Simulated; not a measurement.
The following input was run with an electronic-structure code.

```yaml
crystal:
  lattice:
    - [3.2429610878, 0.0, 0.0]
    - [-1.6214805439, 2.8084866855, 0.0]
    - [0.0, 0.0, 25.6196666006]
  atoms:
    - { symbol: "N", position: [0.3333333333, 0.6666666667, 0.3317763706] }
    - { symbol: Zr, position: [0.6666666667, 0.3333333333, 0.3834528167] }
    - { symbol: "N", position: [0.0, 0.0, 0.4351292627] }
    - { symbol: Zr, position: [0.3333333333, 0.6666666667, 0.4884882503] }
    - { symbol: "N", position: [0.6666666667, 0.3333333333, 0.5379483708] }
    - { symbol: Zr, position: [0.0, 0.0, 0.5887612115] }
    - { symbol: O, position: [0.0, 0.0, 0.6832198958] }
basis:
  ecutwfc: 500
kpoints:
  mp_grid: { grid: [9, 9, 1] }
hamiltonian:
  xc: r2scan
scf:
  occupations: { method: gaussian, width: 0.1 }
output:
  forces: true
  eigenvalues: true
relax:
  adjacent_minimum: "off"
  f_tol: 0.03
  max_steps: 70
  constraints: [{ sites: [0, 1, 2] }]
efield:
  axis: 3
  dipole_correction: true
  ramp_width: 0.04
```

Run as
```bash
dft run input.yaml --threads 2 --pin off --max-ram 5120MiB --backend cpu --events-out ev --progress --plain --runs-dir out
```

Computed with an electronic-structure code, DFT r2SCAN, scalar-relativistic, plane waves, PAW.

Abridged output (iterations and final results):

```
SCF iter   1: F=—  HF=-14311.126205 eV  |F-HF|=—  |Δ(HF+E_count)|=         —  Δρ=1.71e-2  dr2=4.99e0  dr2_τ=3.36e-1  ethr=1.77e-3  p=-0.073 e·Å  D=-5.68e-2 V/Å  ΔV_dip=1.45 eV  dr2_dipole=7.34e-1  V_vac-E_F(+/−)=9.87/8.42 eV  ⟨swp⟩=7.2  Hψ=2073  notcnv=0
efield: sawtooth ramp at fractional position 0.9875 (placed from the atoms, in the widest stretch of the axis that holds none; the zero of the levels goes with the place), width 0.0400; the density the first Hamiltonian is built on has a dipole p = -0.073 e·Å; the dipole correction subtracts the counter field D = -5.68e-2 V/Å, which shifts the + side's vacuum level by +1.45 eV against the − side's; the planar-averaged density in the ramp window peaks in size at 2.1e-5 e/Å³
SCF iter   2: F=—  HF=-14311.511784 eV  |F-HF|=—  |Δ(HF+E_count)|=   3.86e-1  Δρ=4.72e-2  dr2=4.48e1  dr2_τ=6.46e-1  ethr=1.77e-3  p=-0.040 e·Å  D=-3.12e-2 V/Å  ΔV_dip=0.80 eV  dr2_dipole=2.24e1  V_vac-E_F(+/−)=9.69/8.90 eV  ⟨swp⟩=3.1  Hψ=813  notcnv=0  defer=24  recentre
SCF iter   3: F=—  HF=-14311.152484 eV  |F-HF|=—  |Δ(HF+E_count)|=   3.59e-1  Δρ=1.20e-2  dr2=2.74e0  dr2_τ=3.69e-2  ethr=1.77e-3  p=-0.075 e·Å  D=-5.81e-2 V/Å  ΔV_dip=1.49 eV  dr2_dipole=1.13e0  V_vac-E_F(+/−)=9.94/8.46 eV  ⟨swp⟩=2.8  Hψ=754  notcnv=0  defer=24
SCF iter   4: F=—  HF=-14311.097623 eV  |F-HF|=—  |Δ(HF+E_count)|=   5.49e-2  Δρ=6.14e-3  dr2=7.70e-1  dr2_τ=7.04e-3  ethr=1.77e-3  p=-0.073 e·Å  D=-5.63e-2 V/Å  ΔV_dip=1.44 eV  dr2_dipole=4.04e-1  V_vac-E_F(+/−)=9.95/8.51 eV  ⟨swp⟩=2.0  Hψ=527  notcnv=0  defer=23
SCF iter   5: F=—  HF=-14311.094198 eV  |F-HF|=—  |Δ(HF+E_count)|=   3.43e-3  Δρ=3.05e-3  dr2=1.92e-1  dr2_τ=1.82e-3  ethr=1.35e-3  p=-0.069 e·Å  D=-5.37e-2 V/Å  ΔV_dip=1.38 eV  dr2_dipole=9.66e-2  V_vac-E_F(+/−)=9.94/8.56 eV  ⟨swp⟩=1.7  Hψ=493  notcnv=0  defer=21
SCF iter   6: F=—  HF=-14311.086761 eV  |F-HF|=—  |Δ(HF+E_count)|=   7.44e-3  Δρ=1.95e-3  dr2=7.87e-2  dr2_τ=5.72e-4  ethr=3.37e-4  p=-0.068 e·Å  D=-5.30e-2 V/Å  ΔV_dip=1.36 eV  dr2_dipole=4.05e-2  V_vac-E_F(+/−)=9.93/8.57 eV  ⟨swp⟩=2.0  Hψ=576  notcnv=0  defer=21
SCF iter   7: F=—  HF=-14311.086513 eV  |F-HF|=—  |Δ(HF+E_count)|=   2.48e-4  Δρ=1.04e-3  dr2=2.25e-2  dr2_τ=6.37e-5  ethr=1.38e-4  p=-0.068 e·Å  D=-5.29e-2 V/Å  ΔV_dip=1.36 eV  dr2_dipole=1.18e-2  V_vac-E_F(+/−)=9.92/8.57 eV  ⟨swp⟩=1.4  Hψ=474  notcnv=0  defer=21
SCF iter   8: F=—  HF=-14311.086633 eV  |F-HF|=—  |Δ(HF+E_count)|=   1.20e-4  Δρ=2.58e-4  dr2=1.39e-3  dr2_τ=4.05e-6  ethr=3.94e-5  p=-0.068 e·Å  D=-5.29e-2 V/Å  ΔV_dip=1.36 eV  dr2_dipole=6.69e-4  V_vac-E_F(+/−)=9.92/8.56 eV  ⟨swp⟩=1.3  Hψ=469  notcnv=0  defer=21
SCF iter   9: F=-14311.086627 eV  HF=-14311.086628 eV  |F-HF|=8.34e-7  |Δ(HF+E_count)|=   5.14e-6  Δρ=2.97e-5  dr2=2.40e-6  dr2_τ=4.23e-7  ethr=3.95e-8  p=-0.068 e·Å  D=-5.28e-2 V/Å  ΔV_dip=1.35 eV  dr2_dipole=2.14e-7  V_vac-E_F(+/−)=9.91/8.56 eV  ⟨swp⟩=14.1  Hψ=2489  notcnv=0
SCF 1 converged in 9 iterations: F = -14311.086627 eV  dr2 = 2.40e-6
relax step   1: F+E_penalty+E_count = -14311.08662693 eV  Δ(F+E_penalty+E_count) = +0.000e0 eV  max|allowed force component| = 4.710e0 eV/Å  Δτ_max = 0.0000 Å  (9 SCF iters, dr2 threshold 2.25e-5 eV, accepted)
Initial density: handed on by an earlier stage of this run
Initial wavefunctions: those handed on with the density
SCF iter   1: F=—  HF=-14312.827457 eV  |F-HF|=—  |Δ(HF+E_count)|=         —  Δρ=3.58e-2  dr2=2.11e1  dr2_τ=3.17e0  ethr=3.10e-3  p=-0.068 e·Å  D=-5.28e-2 V/Å  ΔV_dip=1.35 eV  dr2_dipole=9.97e0  V_vac-E_F(+/−)=10.01/8.66 eV  ⟨swp⟩=5.5  Hψ=1522  notcnv=0  defer=9
efield: sawtooth ramp at fractional position 0.9875 (handed on by an earlier solve), width 0.0400; the density the first Hamiltonian is built on has a dipole p = -0.068 e·Å; the dipole correction subtracts the counter field D = -5.28e-2 V/Å, which shifts the + side's vacuum level by +1.35 eV against the − side's; the planar-averaged density in the ramp window peaks in size at 2.1e-6 e/Å³
SCF iter   2: F=—  HF=-14313.933219 eV  |F-HF|=—  |Δ(HF+E_count)|=    1.11e0  Δρ=6.94e-2  dr2=5.27e1  dr2_τ=1.45e0  ethr=3.10e-3  p=-0.116 e·Å  D=-8.99e-2 V/Å  ΔV_dip=2.30 eV  dr2_dipole=1.79e1  V_vac-E_F(+/−)=9.94/7.64 eV  ⟨swp⟩=3.0  Hψ=826  notcnv=0  defer=22  recentre
SCF iter   3: F=—  HF=-14312.933896 eV  |F-HF|=—  |Δ(HF+E_count)|=   9.99e-1  Δρ=2.22e-2  dr2=5.70e0  dr2_τ=5.55e-2  ethr=3.10e-3  p=-0.076 e·Å  D=-5.88e-2 V/Å  ΔV_dip=1.51 eV  dr2_dipole=2.04e0  V_vac-E_F(+/−)=10.14/8.63 eV  ⟨swp⟩=2.2  Hψ=797  notcnv=0  defer=20
SCF iter   4: F=—  HF=-14312.781339 eV  |F-HF|=—  |Δ(HF+E_count)|=   1.53e-1  Δρ=5.23e-3  dr2=5.57e-1  dr2_τ=3.41e-3  ethr=3.10e-3  p=-0.083 e·Å  D=-6.44e-2 V/Å  ΔV_dip=1.65 eV  dr2_dipole=1.02e-1  V_vac-E_F(+/−)=10.14/8.49 eV  ⟨swp⟩=1.6  Hψ=536  notcnv=0  defer=21
SCF iter   5: F=—  HF=-14312.778956 eV  |F-HF|=—  |Δ(HF+E_count)|=   2.38e-3  Δρ=8.94e-3  dr2=1.04e0  dr2_τ=1.81e-2  ethr=9.77e-4  p=-0.072 e·Å  D=-5.59e-2 V/Å  ΔV_dip=1.43 eV  dr2_dipole=4.51e-1  V_vac-E_F(+/−)=10.01/8.58 eV  ⟨swp⟩=1.2  Hψ=412  notcnv=0  defer=22  recentre
SCF iter   6: F=—  HF=-14312.770790 eV  |F-HF|=—  |Δ(HF+E_count)|=   8.17e-3  Δρ=3.11e-3  dr2=2.38e-1  dr2_τ=5.37e-4  ethr=9.77e-4  p=-0.080 e·Å  D=-6.18e-2 V/Å  ΔV_dip=1.58 eV  dr2_dipole=8.43e-2  V_vac-E_F(+/−)=10.08/8.50 eV  ⟨swp⟩=1.0  Hψ=409  notcnv=0  defer=22
SCF iter   7: F=—  HF=-14312.767671 eV  |F-HF|=—  |Δ(HF+E_count)|=   3.12e-3  Δρ=9.25e-4  dr2=1.10e-2  dr2_τ=1.06e-4  ethr=4.17e-4  p=-0.077 e·Å  D=-5.95e-2 V/Å  ΔV_dip=1.52 eV  dr2_dipole=2.76e-5  V_vac-E_F(+/−)=10.04/8.52 eV  ⟨swp⟩=1.7  Hψ=509  notcnv=0  defer=22
SCF iter   8: F=—  HF=-14312.767027 eV  |F-HF|=—  |Δ(HF+E_count)|=   6.45e-4  Δρ=3.77e-4  dr2=2.10e-3  dr2_τ=1.72e-5  ethr=1.93e-5  p=-0.077 e·Å  D=-5.96e-2 V/Å  ΔV_dip=1.53 eV  dr2_dipole=9.08e-4  V_vac-E_F(+/−)=10.04/8.51 eV  ⟨swp⟩=2.0  Hψ=650  notcnv=0  defer=22
SCF iter   9: F=—  HF=-14312.767017 eV  |F-HF|=—  |Δ(HF+E_count)|=   1.02e-5  Δρ=1.29e-4  dr2=1.88e-4  dr2_τ=3.00e-6  ethr=3.69e-6  p=-0.078 e·Å  D=-6.04e-2 V/Å  ΔV_dip=1.55 eV  dr2_dipole=7.49e-5  V_vac-E_F(+/−)=10.05/8.51 eV  ⟨swp⟩=1.1  Hψ=417  notcnv=0  defer=22
SCF iter  10: F=-14312.767015 eV  HF=-14312.767031 eV  |F-HF|=1.59e-5  |Δ(HF+E_count)|=   1.43e-5  Δρ=5.19e-5  dr2=1.32e-5  dr2_τ=4.45e-7  ethr=1.75e-7  p=-0.078 e·Å  D=-6.08e-2 V/Å  ΔV_dip=1.56 eV  dr2_dipole=5.04e-6  V_vac-E_F(+/−)=10.06/8.51 eV  ⟨swp⟩=12.9  Hψ=2379  notcnv=0
SCF 2 converged in 10 iterations: F = -14312.767015 eV  dr2 = 1.32e-5
relax step   2: F+E_penalty+E_count = -14312.76701502 eV  Δ(F+E_penalty+E_count) = -1.680e0 eV  max|allowed force component| = 5.418e0 eV/Å  Δτ_max = 0.1949 Å  (10 SCF iters, dr2 threshold 1.00e-4 eV, accepted)
SCF iter   1: F=—  HF=-14313.781480 eV  |F-HF|=—  |Δ(HF+E_count)|=         —  Δρ=1.91e-2  dr2=3.26e0  dr2_τ=2.04e0  ethr=3.10e-3  p=-0.078 e·Å  D=-6.08e-2 V/Å  ΔV_dip=1.56 eV  dr2_dipole=1.20e0  V_vac-E_F(+/−)=10.12/8.56 eV  ⟨swp⟩=4.2  Hψ=1448  notcnv=0  defer=16
   ...
SCF iter   6: F=-14314.218467 eV  HF=-14314.218481 eV  |F-HF|=1.37e-5  |Δ(HF+E_count)|=   2.96e-6  Δρ=3.97e-5  dr2=1.51e-5  dr2_τ=6.56e-7  ethr=7.03e-8  p=-0.035 e·Å  D=-2.68e-2 V/Å  ΔV_dip=0.69 eV  dr2_dipole=2.19e-6  V_vac-E_F(+/−)=9.18/8.49 eV  ⟨swp⟩=12.5  Hψ=2518  notcnv=0
SCF 6 converged in 6 iterations: F = -14314.218467 eV  dr2 = 1.51e-5
relax step   6: F+E_penalty+E_count = -14314.21846721 eV  Δ(F+E_penalty+E_count) = -5.068e-2 eV  max|allowed force component| = 2.019e-1 eV/Å  Δτ_max = 0.0974 Å  (6 SCF iters, dr2 threshold 4.01e-5 eV, accepted)
SCF iter   1: F=—  HF=-14314.061958 eV  |F-HF|=—  |Δ(HF+E_count)|=         —  Δρ=6.22e-3  dr2=1.33e-1  dr2_τ=4.80e-1  ethr=2.10e-4  p=-0.035 e·Å  D=-2.68e-2 V/Å  ΔV_dip=0.69 eV  dr2_dipole=8.52e-3  V_vac-E_F(+/−)=9.20/8.51 eV  ⟨swp⟩=2.0  Hψ=1693  notcnv=0  defer=24
efield: sawtooth ramp at fractional position 0.9875 (handed on by an earlier solve), width 0.0400; the density the first Hamiltonian is built on has a dipole p = -0.035 e·Å; the dipole correction subtracts the counter field D = -2.68e-2 V/Å, which shifts the + side's vacuum level by +0.69 eV against the − side's; the planar-averaged density in the ramp window peaks in size at 1.5e-6 e/Å³
SCF iter   2: F=—  HF=-14314.233482 eV  |F-HF|=—  |Δ(HF+E_count)|=   1.72e-1  Δρ=2.82e-3  dr2=2.81e-2  dr2_τ=3.23e-3  ethr=2.10e-4  p=-0.032 e·Å  D=-2.49e-2 V/Å  ΔV_dip=0.64 eV  dr2_dipole=1.46e-3  V_vac-E_F(+/−)=9.12/8.48 eV  ⟨swp⟩=2.2  Hψ=794  notcnv=0  defer=24
SCF iter   3: F=—  HF=-14314.229656 eV  |F-HF|=—  |Δ(HF+E_count)|=   3.83e-3  Δρ=1.00e-3  dr2=4.87e-3  dr2_τ=2.68e-4  ethr=4.93e-5  p=-0.034 e·Å  D=-2.65e-2 V/Å  ΔV_dip=0.68 eV  dr2_dipole=6.52e-5  V_vac-E_F(+/−)=9.16/8.48 eV  ⟨swp⟩=2.6  Hψ=681  notcnv=0  defer=24
SCF iter   4: F=—  HF=-14314.229301 eV  |F-HF|=—  |Δ(HF+E_count)|=   3.55e-4  Δρ=2.88e-4  dr2=1.41e-3  dr2_τ=2.50e-5  ethr=8.54e-6  p=-0.035 e·Å  D=-2.70e-2 V/Å  ΔV_dip=0.69 eV  dr2_dipole=1.90e-4  V_vac-E_F(+/−)=9.17/8.48 eV  ⟨swp⟩=2.6  Hψ=656  notcnv=0  defer=24
SCF iter   5: F=—  HF=-14314.229535 eV  |F-HF|=—  |Δ(HF+E_count)|=   2.34e-4  Δρ=1.80e-4  dr2=2.99e-4  dr2_τ=4.91e-6  ethr=2.48e-6  p=-0.035 e·Å  D=-2.69e-2 V/Å  ΔV_dip=0.69 eV  dr2_dipole=3.90e-5  V_vac-E_F(+/−)=9.17/8.48 eV  ⟨swp⟩=1.5  Hψ=439  notcnv=0  defer=24
SCF iter   6: F=—  HF=-14314.229524 eV  |F-HF|=—  |Δ(HF+E_count)|=   1.18e-5  Δρ=3.80e-5  dr2=1.59e-5  dr2_τ=3.52e-7  ethr=5.24e-7  p=-0.035 e·Å  D=-2.70e-2 V/Å  ΔV_dip=0.69 eV  dr2_dipole=4.81e-6  V_vac-E_F(+/−)=9.17/8.48 eV  ⟨swp⟩=2.3  Hψ=625  notcnv=0  defer=24
SCF iter   7: F=-14314.229524 eV  HF=-14314.229526 eV  |F-HF|=1.57e-6  |Δ(HF+E_count)|=   2.03e-6  Δρ=1.37e-5  dr2=1.84e-6  dr2_τ=3.33e-8  ethr=4.47e-9  p=-0.035 e·Å  D=-2.69e-2 V/Å  ΔV_dip=0.69 eV  dr2_dipole=4.44e-7  V_vac-E_F(+/−)=9.17/8.48 eV  ⟨swp⟩=12.8  Hψ=2694  notcnv=0
SCF 7 converged in 7 iterations: F = -14314.229524 eV  dr2 = 1.84e-6
relax step   7: F+E_penalty+E_count = -14314.22952411 eV  Δ(F+E_penalty+E_count) = -1.106e-2 eV  max|allowed force component| = 5.367e-2 eV/Å  Δτ_max = 0.0667 Å  (7 SCF iters, dr2 threshold 2.55e-6 eV, accepted)
SCF iter   1: F=—  HF=-14314.229259 eV  |F-HF|=—  |Δ(HF+E_count)|=         —  Δρ=3.38e-4  dr2=1.05e-3  dr2_τ=1.09e-3  ethr=6.64e-6  p=-0.035 e·Å  D=-2.69e-2 V/Å  ΔV_dip=0.69 eV  dr2_dipole=2.42e-4  V_vac-E_F(+/−)=9.16/8.48 eV  ⟨swp⟩=2.0  Hψ=808  notcnv=0
efield: sawtooth ramp at fractional position 0.9875 (handed on by an earlier solve), width 0.0400; the density the first Hamiltonian is built on has a dipole p = -0.035 e·Å; the dipole correction subtracts the counter field D = -2.69e-2 V/Å, which shifts the + side's vacuum level by +0.69 eV against the − side's; the planar-averaged density in the ramp window peaks in size at 1.3e-6 e/Å³
SCF iter   2: F=—  HF=-14314.229453 eV  |F-HF|=—  |Δ(HF+E_count)|=   1.94e-4  Δρ=1.56e-4  dr2=6.20e-5  dr2_τ=9.10e-6  ethr=1.84e-6  p=-0.034 e·Å  D=-2.65e-2 V/Å  ΔV_dip=0.68 eV  dr2_dipole=1.17e-6  V_vac-E_F(+/−)=9.16/8.48 eV  ⟨swp⟩=2.1  Hψ=762  notcnv=0
SCF iter   3: F=—  HF=-14314.229661 eV  |F-HF|=—  |Δ(HF+E_count)|=   2.08e-4  Δρ=9.22e-5  dr2=3.52e-5  dr2_τ=2.87e-6  ethr=1.09e-7  p=-0.034 e·Å  D=-2.66e-2 V/Å  ΔV_dip=0.68 eV  dr2_dipole=3.13e-6  V_vac-E_F(+/−)=9.16/8.48 eV  ⟨swp⟩=3.2  Hψ=818  notcnv=0
SCF iter   4: F=—  HF=-14314.229656 eV  |F-HF|=—  |Δ(HF+E_count)|=   4.96e-6  Δρ=1.47e-5  dr2=1.58e-6  dr2_τ=3.67e-8  ethr=6.18e-8  p=-0.034 e·Å  D=-2.66e-2 V/Å  ΔV_dip=0.68 eV  dr2_dipole=9.38e-8  V_vac-E_F(+/−)=9.16/8.48 eV  ⟨swp⟩=2.0  Hψ=652  notcnv=0
SCF iter   5: F=—  HF=-14314.229657 eV  |F-HF|=—  |Δ(HF+E_count)|=   5.23e-7  Δρ=5.67e-6  dr2=2.81e-7  dr2_τ=6.90e-9  ethr=2.78e-9  p=-0.034 e·Å  D=-2.66e-2 V/Å  ΔV_dip=0.68 eV  dr2_dipole=3.49e-8  V_vac-E_F(+/−)=9.16/8.48 eV  ⟨swp⟩=2.1  Hψ=631  notcnv=0
SCF iter   6: F=-14314.229657 eV  HF=-14314.229657 eV  |F-HF|=1.09e-8  |Δ(HF+E_count)|=   7.11e-8  Δρ=2.08e-6  dr2=2.60e-8  dr2_τ=4.17e-10  ethr=1.75e-10  p=-0.034 e·Å  D=-2.66e-2 V/Å  ΔV_dip=0.68 eV  dr2_dipole=7.95e-9  V_vac-E_F(+/−)=9.16/8.48 eV  ⟨swp⟩=10.1  Hψ=2057  notcnv=0
SCF 8 converged in 6 iterations: F = -14314.229657 eV  dr2 = 2.60e-8
relax step   8: F+E_penalty+E_count = -14314.22965676 eV  Δ(F+E_penalty+E_count) = -1.327e-4 eV  max|allowed force component| = 3.058e-2 eV/Å  Δτ_max = 0.0041 Å  (6 SCF iters, accepted)
SCF iter   1: F=—  HF=-14314.229523 eV  |F-HF|=—  |Δ(HF+E_count)|=         —  Δρ=1.58e-4  dr2=2.51e-4  dr2_τ=2.60e-4  ethr=6.39e-6  p=-0.034 e·Å  D=-2.66e-2 V/Å  ΔV_dip=0.68 eV  dr2_dipole=3.11e-5  V_vac-E_F(+/−)=9.16/8.48 eV  ⟨swp⟩=2.0  Hψ=661  notcnv=0
efield: sawtooth ramp at fractional position 0.9875 (handed on by an earlier solve), width 0.0400; the density the first Hamiltonian is built on has a dipole p = -0.034 e·Å; the dipole correction subtracts the counter field D = -2.66e-2 V/Å, which shifts the + side's vacuum level by +0.68 eV against the − side's; the planar-averaged density in the ramp window peaks in size at 1.3e-6 e/Å³
SCF iter   2: F=—  HF=-14314.229505 eV  |F-HF|=—  |Δ(HF+E_count)|=   1.77e-5  Δρ=8.14e-5  dr2=4.55e-5  dr2_τ=1.53e-6  ethr=4.41e-7  p=-0.034 e·Å  D=-2.67e-2 V/Å  ΔV_dip=0.68 eV  dr2_dipole=9.65e-6  V_vac-E_F(+/−)=9.16/8.48 eV  ⟨swp⟩=2.1  Hψ=642  notcnv=0
SCF iter   3: F=—  HF=-14314.229716 eV  |F-HF|=—  |Δ(HF+E_count)|=   2.11e-4  Δρ=3.88e-5  dr2=1.36e-5  dr2_τ=5.58e-7  ethr=7.99e-8  p=-0.034 e·Å  D=-2.66e-2 V/Å  ΔV_dip=0.68 eV  dr2_dipole=3.14e-6  V_vac-E_F(+/−)=9.16/8.48 eV  ⟨swp⟩=3.2  Hψ=736  notcnv=0
SCF iter   4: F=—  HF=-14314.229716 eV  |F-HF|=—  |Δ(HF+E_count)|=   1.09e-7  Δρ=8.99e-6  dr2=1.00e-6  dr2_τ=3.54e-8  ethr=2.39e-8  p=-0.034 e·Å  D=-2.67e-2 V/Å  ΔV_dip=0.68 eV  dr2_dipole=3.59e-7  V_vac-E_F(+/−)=9.16/8.48 eV  ⟨swp⟩=2.2  Hψ=535  notcnv=0
SCF iter   5: F=—  HF=-14314.229716 eV  |F-HF|=—  |Δ(HF+E_count)|=   1.61e-7  Δρ=3.24e-6  dr2=1.86e-7  dr2_τ=1.62e-9  ethr=1.76e-9  p=-0.034 e·Å  D=-2.66e-2 V/Å  ΔV_dip=0.68 eV  dr2_dipole=6.15e-8  V_vac-E_F(+/−)=9.16/8.48 eV  ⟨swp⟩=2.0  Hψ=526  notcnv=0
SCF iter   6: F=-14314.229716 eV  HF=-14314.229716 eV  |F-HF|=2.28e-8  |Δ(HF+E_count)|=   9.01e-9  Δρ=1.46e-6  dr2=3.02e-8  dr2_τ=5.54e-10  ethr=1.75e-10  p=-0.034 e·Å  D=-2.66e-2 V/Å  ΔV_dip=0.68 eV  dr2_dipole=5.35e-9  V_vac-E_F(+/−)=9.16/8.48 eV  ⟨swp⟩=9.2  Hψ=1969  notcnv=0
SCF 9 converged in 6 iterations: F = -14314.229716 eV  dr2 = 3.02e-8
relax step   9: F+E_penalty+E_count = -14314.22971598 eV  Δ(F+E_penalty+E_count) = -5.921e-5 eV  max|allowed force component| = 4.530e-3 eV/Å  Δτ_max = 0.0033 Å  (6 SCF iters, accepted)
SCF iter   1: F=—  HF=-14314.229716 eV  |F-HF|=—  |Δ(HF+E_count)|=         —  Δρ=1.46e-6  dr2=3.02e-8  dr2_τ=5.56e-10  ethr=5.25e-11  p=-0.034 e·Å  D=-2.66e-2 V/Å  ΔV_dip=0.68 eV  dr2_dipole=5.35e-9  V_vac-E_F(+/−)=9.16/8.48 eV  ⟨swp⟩=1.1  Hψ=1824  notcnv=0
efield: sawtooth ramp at fractional position 0.9875 (kept from the solve that this one continues, or follows in the run), width 0.0400; the density the first Hamiltonian is built on has a dipole p = -0.034 e·Å; the dipole correction subtracts the counter field D = -2.66e-2 V/Å, which shifts the + side's vacuum level by +0.68 eV against the − side's; the planar-averaged density in the ramp window peaks in size at 1.3e-6 e/Å³
SCF iter   2: F=-14314.229716 eV  HF=-14314.229716 eV  |F-HF|=3.87e-9  |Δ(HF+E_count)|=   3.91e-9  Δρ=9.08e-7  dr2=7.91e-9  dr2_τ=1.66e-10  ethr=5.25e-11  p=-0.034 e·Å  D=-2.66e-2 V/Å  ΔV_dip=0.68 eV  dr2_dipole=1.53e-9  V_vac-E_F(+/−)=9.16/8.48 eV  ⟨swp⟩=4.2  Hψ=1423  notcnv=0
SCF 10 converged in 2 iterations: F = -14314.229716 eV  dr2 = 7.91e-9
SCF converged after 2 iterations
Free energy (F): -14314.229716 eV
Harris-Foulkes:  -14314.229716 eV  (|F-HF|=3.87e-9)
Internal energy: -14314.202302 eV  (E = F + TS)
E sigma→0 (E₀):  -14314.216009 eV
Entropy (-TS):   -0.027414 eV (-3.916 meV/atom)
Fermi energy:    -0.387109 eV
Dipole field:    D = -0.026593 V/Å  (p = -0.034292 e·Å, saw-weighted, corrected)
Work function:   Φ+ = 9.1596 eV   Φ− = 8.4783 eV
Levels:          The Fermi level and band energies are counted from a zero that moves with the ramp; work functions are not
--- Per-component energies (eV) ---
  E_band       = -1024.583218
  E_kinetic    = 1569.638394
  E_local      = -59994.639292  (includes V_loc(G=0)·N_el)
  E_nonlocal   = 416.156469
  E_hartree    = 29127.620854
  E_xc         = -722.023276
  E_vxc        = -997.148085  (∫ρ·V_xc dr)
  E_paw        = -9455.606527  (= ΣΔE_a)
  E_vpaw       = -333.020846  (= ΣTr[D̂ρ^β])
  E_aug_tail   = 0.001048  (compensation charges beyond the density's cutoff)
  E_vtau       = 59.812808  (kinetic-family band-sum trace: ∫τ·v_τ [+ j·A + Jᵃ·Aᵃ] dr)
  E_efield     = 0.000456  (sawtooth field / dipole correction)
  E_vefield    = -0.615905  (∫n·V_field dr)
  E_ewald      = 24745.264431
  E_core_change = -0.614860  (= ΣΔE_core)
  E_smearing   = -0.027414  (= −TS)
--- Forces (eV/Å), atoms counted from 1 ---
  atom   1  N      0.00000000     0.00000000     5.25033494
  atom   2  Zr     0.00000000     0.00000000    -6.68831064
  atom   3  N      0.00000000     0.00000000     1.43807706
  atom   4  Zr     0.00000000     0.00000000    -0.00123217
  atom   5  N      0.00000000     0.00000000     0.00098216
  atom   6  Zr     0.00000000     0.00000000    -0.00449224
  atom   7  O      0.00000000     0.00000000     0.00453258
--- Band table (eV; the first three rows and the last of 12) ---
  k-point 0: bands = ["-51.5617", "-50.3181", "-50.2301", "-29.3279", "-28.5942", "-28.5942", "-28.5333", "-27.6835", "-27.4908", "-27.4908", "-27.2266", "-27.2266", "-17.4411", "-16.4409", "-15.6048", "-12.7554", "-7.2211", "-5.5624", "-5.5624", "-4.9993", "-4.0681", "-4.0681", "-2.7608", "-1.8995", "-1.8995", "-1.4643", "-0.5976", "-0.5976", "0.3212", "0.4928", "0.4928", "1.0326", "2.0189", "2.0189", "3.1009", "3.2082"]
  k-point 1: bands = ["-51.5503", "-50.3073", "-50.2191", "-29.2922", "-28.7274", "-28.6165", "-28.5011", "-27.6651", "-27.5848", "-27.5111", "-27.3313", "-27.2474", "-17.3474", "-16.3547", "-15.6559", "-12.7424", "-7.0029", "-5.7944", "-5.4908", "-4.7474", "-4.4788", "-4.1414", "-2.7862", "-2.1297", "-1.9158", "-1.7246", "-0.6430", "-0.6387", "-0.0502", "0.5879", "0.7086", "1.2847", "2.1733", "2.4031", "2.9961", "3.1670"]
  k-point 2: bands = ["-51.5213", "-50.2796", "-50.1913", "-29.2035", "-28.9979", "-28.6724", "-28.4736", "-27.8266", "-27.6170", "-27.5768", "-27.5621", "-27.2998", "-17.1430", "-16.1602", "-15.7881", "-12.6758", "-6.5596", "-6.0039", "-5.3883", "-5.2231", "-4.5985", "-4.2770", "-3.0551", "-2.4388", "-2.0479", "-1.9528", "-1.1394", "-0.6623", "-0.3425", "0.7624", "1.4482", "1.5667", "2.4518", "2.9044", "3.2528", "3.8348"]
  k-point 11: bands = ["-51.4509", "-50.2125", "-50.1236", "-29.2320", "-29.2216", "-28.9324", "-28.4391", "-28.0853", "-27.9776", "-27.8135", "-27.7873", "-27.4852", "-16.6756", "-16.1528", "-15.7887", "-12.4045", "-6.4057", "-5.9646", "-5.7400", "-5.3477", "-5.1007", "-4.9266", "-3.1982", "-2.8958", "-2.2727", "-2.1042", "-1.0911", "-0.7353", "0.2220", "1.2954", "1.5077", "2.2910", "3.0933", "4.0965", "4.1938", "4.3271"]
--- Relaxed structure (9 steps of the walk, 8 accepted, 0 SCFs on fresh bases) ---
  F+E_penalty+E_count = -14314.22971598 eV   max|allowed force component| = 4.530e-3 eV/Å
  atoms:
    - { symbol: N, position: [0.33333333, 0.66666666, 0.3317763706] }
    - { symbol: Zr, position: [0.66666666, 0.33333333, 0.38345281] }
    - { symbol: N, position: [0.0, 0.0, 0.43512926] }
    - { symbol: Zr, position: [0.33333333, 0.66666666, 0.48826861] }
    - { symbol: N, position: [0.66666666, 0.33333333, 0.53866737] }
    - { symbol: Zr, position: [0.0, 0.0, 0.59043781] }
    - { symbol: O, position: [0.0, 0.0, 0.65804677] }
```

The relaxation met its thresholds.

The run took 2 min on 2 threads of Intel(R) Xeon(R) Platinum 8175M CPU @ 2.50GHz (Skylake/Cascade Lake), on a shared host, peak memory 0.97 GiB.

Spin polarisation was left out, and a magnetic state may lie lower.